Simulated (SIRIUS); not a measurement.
The system is CaCl2 (Hydrophilite).

```
Ca Cl
1.0
     6.24000    0.00000    0.00000
     0.00000    6.43000    0.00000
     0.00000    0.00000    4.20000
Ca Cl
2 4
Direct
  0.50000 0.50000 0.50000
  0.00000 0.00000 0.00000
  0.22500 0.82500 0.50000
  0.77500 0.17500 0.50000
  0.72500 0.67500 0.00000
  0.27500 0.32500 0.00000
```

Base run:

* Program: SIRIUS 7.12.0
* Functional: LDA
* Potentials or basis: all-electron FP-LAPW
* Cutoff: 158 eV
* Basis: apw+lo standard
* k mesh: 5 × 4 × 6
* Occupations: fermi-dirac, width 0.05 eV
* Spin: no spin polarisation

Its results: band gap on the k mesh 5.11 eV, direct; largest force 0.216 eV/Å.

The run is repeated on the same cell with these changes: functional from LDA to PBEsol. What comes out?

Band gap on the k mesh 5.29 eV, direct; largest force 0.196 eV/Å.

Not every run made on this cell is shown here.

Wall time of the runs with 6 atoms in the input: LDA band structure, 11 min; PBEsol band structure, 12 min. They ran on one thread of AMD EPYC 7R43 (Zen 3). Each time covers all that its run computed. The hosts were shared with other jobs, which can slow a run.
